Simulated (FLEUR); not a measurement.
# AlCu (Pm-3m) in FLEUR: further runs

Runs on AlCu. Level: LDA. Tasks: band structure, equation of state.

Everything below comes from runs of FLEUR MaX-R8.1 (later development tree). Logs are shortened: lines on timing, memory, paths and dates and some standing lists are left out, and cuts for length are marked.

### Step 1. The structure

The structure is cubic, space group Pm-3m (No. 221). Conventional cell: a = 2.998 Å, b = 2.998 Å, c = 2.998 Å, α = 90.00°, β = 90.00°, γ = 90.00°. Cu (site symmetry m-3m) is surrounded by 8 Al at 2.60 Å. Al (site symmetry m-3m) is surrounded by 8 Cu at 2.60 Å.

The cell comes from a database or a generator and needn't be the stable form of this composition.

### Step 2. Band structure, LDA

inp.xml

```xml
<?xml version="1.0" encoding="UTF-8" standalone="no"?>
<fleurInput fleurInputVersion="0.39">
   <comment>
      AlCu                                                                                                
   </comment>
   <calculationSetup>
      <cutoffs Kmax="4.6" Gmax="14.3" GmaxXC="14.3" numbands="0"/>
      <scfLoop itmax="60" minDistance="0.00001" maxIterBroyd="15" imix="Anderson" alpha="0.05" precondParam="0.0" spinf="2.0" sdNocoIR="T"/>
      <coreElectrons ctail="T" frcor="F" kcrel="0" coretail_lmax="0"/>
      <xcFunctional name="vwn" relativisticCorrections="F"/>
      <magnetism jspins="1"/>
      <soc l_soc="F" theta="0.0" phi="0.0" spav="F"/>
      <expertModes spex="0" secvar="F"/>
      <geometryOptimization l_f="F" forcealpha="1.0" forcemix="BFGS" epsdisp="0.00001" epsforce="0.00001"/>
      <ldaU l_linMix="F" mixParam="0.05" spinf="1.0"/>
   </calculationSetup>
   <cell>
      <bzIntegration valenceElectrons="30.0" mode="hist" fermiSmearingEnergy="0.00183747">
         <kPointListSelection listName="default-1"/>
         <!-- k-points included here -->
         <xi:include xmlns:xi="http://www.w3.org/2001/XInclude" href="kpts.xml"> </xi:include>
      </bzIntegration>
      <!-- symmetry operations included here -->
      <xi:include xmlns:xi="http://www.w3.org/2001/XInclude" href="sym.xml"> </xi:include>
      <bulkLattice scale="1.0">
[... 30 lines left out ...]
            <stateOccupation state="(3p3/2)" spinUp="0.333333" spinDown="0.333333"/>
         </electronConfig>
         <energyParameters s="3" p="3" d="3" f="4"/>
         <lo type="SCLO" l="0" n="2" eDeriv="0"/>
         <lo type="SCLO" l="1" n="2" eDeriv="0"/>
         <lo type="SCLO" l="2" n="3" eDeriv="2"/>
         <lo type="SCLO" l="3" n="4" eDeriv="2"/>
      </species>
   </atomSpecies>
   <atomGroups>
      <atomGroup species="Copper (Cu)">
         <relPos label="                   1">1.000/2.000 1.000/2.000 1.000/2.000</relPos>
         <force calculate="T" relaxXYZ="TTT"/>
      </atomGroup>
      <atomGroup species="Aluminum (Al)">
         <relPos label="                   2">.0000000000 .0000000000 .0000000000</relPos>
         <force calculate="T" relaxXYZ="TTT"/>
      </atomGroup>
   </atomGroups>
   <output dos="F" band="F" slice="F">
      <checks vchk="F" cdinf="F"/>
      <bandDOS minEnergy="-.5*Htr" maxEnergy="0.5*Htr" sigma="0.015" storeEVData="T"/>
      <vacuumDOS vacdos="F" integ="F" star="F" nstars="0" locx1="0.0" locy1="0.0" locx2="0.0" locy2="0.0" nstm="0" tworkf="0.0"/>
      <unfoldingBand unfoldBand="F" supercellX="1" supercellY="1" supercellZ="1"/>
      <plotting iplot="0" polar="F">
         <plot TwoD="T" vec1="  1.0  0.0  0.0" vec2="  0.0  1.0  0.0" vec3="  0.0  0.0  1.0" zero="  0.0  0.0  0.0" file="plot"/>
      </plotting>
      <chargeDensitySlicing numkpt="0" minEigenval="0.0" maxEigenval="0.0" nnne="0" pallst="F"/>
      <specialOutput eonly="F"/>
      <moessbauerParams electricFieldGradient="T" isomerShift="T" coreHyperfine="T" valenceHyperfine="T"/>
      <magneticCircularDichroism mcd="F" energyLo="-10.0" energyUp="0.0"/>
   </output>
  <!-- We include the file relax.xml here to enable relaxations (see documentation) -->
  <xi:include xmlns:xi="http://www.w3.org/2001/XInclude" href="relax.xml"> <xi:fallback/> </xi:include>
</fleurInput>
```

crystal.txt

```
AlCu
&input cartesian=F /
2.9975090000  0.0000000000  0.0000000000
0.0000000000  2.9975090000  0.0000000000
0.0000000000  0.0000000000  2.9975090000
1.8897261246
1.0 1.0 1.0

2
29 0.5000000000  0.5000000000  0.5000000000
13 0.0000000000  0.0000000000  0.0000000000

&kpt div1=9 div2=9 div3=9 gamma=T /
```

inp.xml (bands)

```
<?xml version="1.0" encoding="UTF-8" standalone="no"?>
<fleurInput fleurInputVersion="0.39">
   <comment>
      AlCu                                                                                                
   </comment>
   <calculationSetup>
      <cutoffs Kmax="4.6" Gmax="14.3" GmaxXC="14.3" numbands="0"/>
      <scfLoop itmax="60" minDistance="0.00001" maxIterBroyd="15" imix="Anderson" alpha="0.05" precondParam="0.0" spinf="2.0" sdNocoIR="T"/>
      <coreElectrons ctail="T" frcor="F" kcrel="0" coretail_lmax="0"/>
      <xcFunctional name="vwn" relativisticCorrections="F"/>
      <magnetism jspins="1"/>
      <soc l_soc="F" theta="0.0" phi="0.0" spav="F"/>
      <expertModes spex="0" secvar="F"/>
      <geometryOptimization l_f="F" forcealpha="1.0" forcemix="BFGS" epsdisp="0.00001" epsforce="0.00001"/>
      <ldaU l_linMix="F" mixParam="0.05" spinf="1.0"/>
   </calculationSetup>
   <cell>
      <bzIntegration valenceElectrons="30.0" mode="hist" fermiSmearingEnergy="0.00183747">
         <kPointListSelection listName="path-1"/>
         <!-- k-points included here -->
         <xi:include xmlns:xi="http://www.w3.org/2001/XInclude" href="kpts.xml"> </xi:include>
      </bzIntegration>
      <!-- symmetry operations included here -->
      <xi:include xmlns:xi="http://www.w3.org/2001/XInclude" href="sym.xml"> </xi:include>
      <bulkLattice scale="1.0">
         <bravaisMatrix>
[... 30 lines left out ...]
         </electronConfig>
         <energyParameters s="3" p="3" d="3" f="4"/>
         <lo type="SCLO" l="0" n="2" eDeriv="0"/>
         <lo type="SCLO" l="1" n="2" eDeriv="0"/>
         <lo type="SCLO" l="2" n="3" eDeriv="2"/>
         <lo type="SCLO" l="3" n="4" eDeriv="2"/>
      </species>
   </atomSpecies>
   <atomGroups>
      <atomGroup species="Copper (Cu)">
         <relPos label="                   1">1.000/2.000 1.000/2.000 1.000/2.000</relPos>
         <force calculate="T" relaxXYZ="TTT"/>
      </atomGroup>
      <atomGroup species="Aluminum (Al)">
         <relPos label="                   2">.0000000000 .0000000000 .0000000000</relPos>
         <force calculate="T" relaxXYZ="TTT"/>
      </atomGroup>
   </atomGroups>
   <output dos="F" band="T" slice="F">
      <checks vchk="F" cdinf="F"/>
      <bandDOS minEnergy="-.5*Htr" maxEnergy="0.5*Htr" sigma="0.015" storeEVData="T"/>
      <vacuumDOS vacdos="F" integ="F" star="F" nstars="0" locx1="0.0" locy1="0.0" locx2="0.0" locy2="0.0" nstm="0" tworkf="0.0"/>
      <unfoldingBand unfoldBand="F" supercellX="1" supercellY="1" supercellZ="1"/>
      <plotting iplot="0" polar="F">
         <plot TwoD="T" vec1="  1.0  0.0  0.0" vec2="  0.0  1.0  0.0" vec3="  0.0  0.0  1.0" zero="  0.0  0.0  0.0" file="plot"/>
      </plotting>
      <chargeDensitySlicing numkpt="0" minEigenval="0.0" maxEigenval="0.0" nnne="0" pallst="F"/>
      <specialOutput eonly="F"/>
      <moessbauerParams electricFieldGradient="T" isomerShift="T" coreHyperfine="T" valenceHyperfine="T"/>
      <magneticCircularDichroism mcd="F" energyLo="-10.0" energyUp="0.0"/>
   </output>
  <!-- We include the file relax.xml here to enable relaxations (see documentation) -->
  <xi:include xmlns:xi="http://www.w3.org/2001/XInclude" href="relax.xml"> <xi:fallback/> </xi:include>
</fleurInput>
```

Potentials or basis: all-electron, FLAPW.

Launch:

```bash
> inpgen -f crystal.txt -profile fastHighL
> # inp.xml edited to the form shown
> fleur_MPI
> fleur_MPI   # second run, on inp.xml (bands)
```

The program printed:

```text
Welcome to FLEUR        (www.flapw.de)
      MaX-Release 8.1          (www.max-centre.eu)

 ========== k-point set info ==========
 Selected k-point list: default-1
 k-point list type: mesh
 9 x 9 x 9
 Number of k points: 35

 ------------Calculation Setup---------------------------
 Number of MPI-tasks      :            1
 Number of PE/node        :            1
 Number of OMP-threads    :            1
 Most efficient MPI parallelization for:
           1           5           7          35
 Additional eigenvalue parallelization possible
 Number of basis functions:          378
 Approximate size of matrices (H+S) per k-point:         0.002 GB
 --------------------------------------------------------
 Iteration:     1   Distance:      39.86206275 me/bohr^3
 Iteration:     2   Distance:      24.41709162 me/bohr^3
 Iteration:     3   Distance:       7.06147369 me/bohr^3
 Iteration:     4   Distance:       7.14634798 me/bohr^3
 Iteration:     5   Distance:       2.92329874 me/bohr^3
 Iteration:     6   Distance:       1.15860121 me/bohr^3
 Iteration:     7   Distance:       0.30040244 me/bohr^3
 Iteration:     8   Distance:       0.47222018 me/bohr^3
 Iteration:     9   Distance:       0.06363560 me/bohr^3
 Iteration:    10   Distance:       0.03364988 me/bohr^3
 Iteration:    11   Distance:       0.02048122 me/bohr^3
 Iteration:    12   Distance:       0.00164984 me/bohr^3
 Iteration:    13   Distance:       0.00229826 me/bohr^3
 Iteration:    14   Distance:       0.00010336 me/bohr^3
 Iteration:    15   Distance:       0.00004266 me/bohr^3
 Iteration:    16   Distance:       0.00003068 me/bohr^3
 Iteration:    17   Distance:       0.00000829 me/bohr^3

 ********************************************************************
 Run finished successfully
 Stop message:
   all done
 ********************************************************************
```

Wall time 36 s (1 thread of Arm Neoverse V2, shared host); peak memory 0.05 GiB.

Results:

```
Free energy                                           : -51550.0661 eV
Band gap along the path                               : none (metal or under the smearing width)
Valence electrons inside the program's atomic spheres : Cu 18.40; Al 9.11 (radii Cu 2.41, Al 2.13 bohr)
```

Levels at the corners of the path, in eV from the Fermi level:
| point | band 13 | band 14 | band 15 | band 16 | band 17 | band 18 |
| --- | --- | --- | --- | --- | --- | --- |
| Γ | -3.81 | -3.81 | 3.87 | 3.87 | 3.87 | 6.51 |
| X | -4.24 | -3.75 | -3.06 | 7.39 | 8.10 | 8.10 |
| M | -3.58 | -3.58 | -3.41 | -0.80 | -0.06 | 10.06 |
| Γ | -3.81 | -3.81 | 3.87 | 3.87 | 3.87 | 6.51 |
| R | -3.40 | 0.86 | 0.86 | 0.86 | 1.77 | 2.32 |
| X | -4.24 | -3.75 | -3.06 | 7.39 | 8.10 | 8.10 |
| M | -3.58 | -3.58 | -3.41 | -0.80 | -0.06 | 10.06 |
| R | -3.40 | 0.86 | 0.86 | 0.86 | 1.77 | 2.32 |

Core levels (eV from the Fermi level):
| atom | levels |
| --- | --- |
| 1 Cu | 1s1/2 -8830.2, 2s1/2 -1059.5, 2p1/2 -929.2, 2p3/2 -908.7 |
| 2 Al | 1s1/2 -1499.7 |

### Step 3. Equation of state, LDA, 12.66 Å³/atom (volume scaled by 0.94)

Changes to inp.xml since step 2:

```diff
@@ -6,3 +6,3 @@
    <calculationSetup>
-      <cutoffs Kmax="4.6" Gmax="14.3" GmaxXC="14.3" numbands="0"/>
+      <cutoffs Kmax="4.73" Gmax="14.7" GmaxXC="14.7" numbands="0"/>
       <scfLoop itmax="60" minDistance="0.00001" maxIterBroyd="15" imix="Anderson" alpha="0.05" precondParam="0.0" spinf="2.0" sdNocoIR="T"/>
@@ -24,3 +24,3 @@
       <xi:include xmlns:xi="http://www.w3.org/2001/XInclude" href="sym.xml"> </xi:include>
-      <bulkLattice scale="1.0">
+      <bulkLattice scale="0.9795861087">
          <bravaisMatrix>
@@ -34,3 +34,3 @@
       <species name="Copper (Cu)" element="Cu" atomicNumber="29">
-         <mtSphere radius="2.41" gridPoints="797" logIncrement="0.015"/>
+         <mtSphere radius="2.34" gridPoints="797" logIncrement="0.015"/>
          <atomicCutoffs lmax="10" lnonsphr="10"/>
@@ -49,3 +49,3 @@
       <species name="Aluminum (Al)" element="Al" atomicNumber="13">
-         <mtSphere radius="2.13" gridPoints="705" logIncrement="0.016"/>
+         <mtSphere radius="2.07" gridPoints="705" logIncrement="0.016"/>
          <atomicCutoffs lmax="9" lnonsphr="9"/>
```

Potentials or basis: all-electron, FLAPW.

Launch:

```bash
> inpgen -f crystal.txt -profile fastHighL
> # inp.xml edited to the form shown
> fleur_MPI
```

Wall time 33 s (1 thread of Arm Neoverse V2, shared host); peak memory 0.08 GiB.

It converged, with:

```
Free energy                                           : -51550.1200 eV
Band gap on the k mesh                                : none (metal or under the smearing width)
Valence electrons inside the program's atomic spheres : Cu 18.30; Al 9.05 (radii Cu 2.34, Al 2.07 bohr)
```

### Step 4. Equation of state, LDA, 12.93 Å³/atom (volume scaled by 0.96)

Changes to inp.xml since step 3:

```diff
@@ -24,3 +24,3 @@
       <xi:include xmlns:xi="http://www.w3.org/2001/XInclude" href="sym.xml"> </xi:include>
-      <bulkLattice scale="0.9795861087">
+      <bulkLattice scale="0.9864848297">
          <bravaisMatrix>
```

Launch:

```bash
> inpgen -f crystal.txt -profile fastHighL
> # inp.xml edited to the form shown
> fleur_MPI
```

Run time: 34 s. Hardware: 1 thread of Arm Neoverse V2, shared host; peak memory 0.08 GiB.

Results (log left out):

```
Free energy                                           : -51550.1099 eV
Band gap on the k mesh                                : none (metal or under the smearing width)
Valence electrons inside the program's atomic spheres : Cu 18.27; Al 9.03 (radii Cu 2.34, Al 2.07 bohr)
```

### Step 5. Equation of state, LDA, 13.47 Å³/atom

Changes to inp.xml since step 4:

```diff
@@ -24,3 +24,3 @@
       <xi:include xmlns:xi="http://www.w3.org/2001/XInclude" href="sym.xml"> </xi:include>
-      <bulkLattice scale="0.9864848297">
+      <bulkLattice scale="1.0000000000">
          <bravaisMatrix>
```

Launch:

```bash
> inpgen -f crystal.txt -profile fastHighL
> # inp.xml edited to the form shown
> fleur_MPI
```

It took 36 s on 1 thread of Arm Neoverse V2, shared host; peak memory 0.08 GiB.

The run converged. Its results:

```
Free energy                                           : -51550.0661 eV
Band gap on the k mesh                                : none (metal or under the smearing width)
Valence electrons inside the program's atomic spheres : Cu 18.22; Al 9.00 (radii Cu 2.34, Al 2.07 bohr)
```

### Step 6. Equation of state, LDA, 14.01 Å³/atom (volume scaled by 1.04)

Changes to inp.xml since step 5:

```diff
@@ -24,3 +24,3 @@
       <xi:include xmlns:xi="http://www.w3.org/2001/XInclude" href="sym.xml"> </xi:include>
-      <bulkLattice scale="1.0000000000">
+      <bulkLattice scale="1.0131594038">
          <bravaisMatrix>
```

Potentials or basis: all-electron, FLAPW.

Launch:

```bash
> inpgen -f crystal.txt -profile fastHighL
> # inp.xml edited to the form shown
> fleur_MPI
```

Wall time 33 s (1 thread of Arm Neoverse V2, shared host); peak memory 0.09 GiB.

Results (log left out):

* Free energy: -51549.9968 eV
* Band gap on the k mesh: none (metal or under the smearing width)
* Valence electrons inside the program's atomic spheres: Cu 18.17; Al 8.97 (radii Cu 2.34, Al 2.07 bohr)

### Step 7. Equation of state, LDA, 14.27 Å³/atom (volume scaled by 1.06)

Changes to inp.xml since step 6:

```diff
@@ -24,3 +24,3 @@
       <xi:include xmlns:xi="http://www.w3.org/2001/XInclude" href="sym.xml"> </xi:include>
-      <bulkLattice scale="1.0131594038">
+      <bulkLattice scale="1.0196128224">
          <bravaisMatrix>
```

Launch:

```bash
> inpgen -f crystal.txt -profile fastHighL
> # inp.xml edited to the form shown
> fleur_MPI
```

It took 34 s on 1 thread of Arm Neoverse V2, shared host; peak memory 0.09 GiB.

The run converged. Its results:

```yaml
Free_energy: -51549.9545 eV
Band_gap_on_the_k_mesh: none (metal or under the smearing width)
Valence_electrons_inside_the_program's_atomic_spheres: Cu 18.15; Al 8.96 (radii Cu 2.34, Al 2.07 bohr)
```

### Step 8. Equation of state, LDA

Potentials or basis: all-electron, FLAPW.

No new run: the results of the series are fitted here.

What came out:

```yaml
Equilibrium_volume: "12.50 Å³/atom (rough: see the caveat)"
Bulk_modulus: 138 GPa (rough)
```

Energy against volume, from the lowest point:
| volume (Å³/atom) | energy (meV/atom) |
| --- | --- |
| 12.658 | 0.00 |
| 12.928 | 5.08 |
| 13.466 | 26.99 |
| 14.005 | 61.63 |
| 14.274 | 82.79 |

Caveat: the minimum lies near or beyond the end of the volumes run.
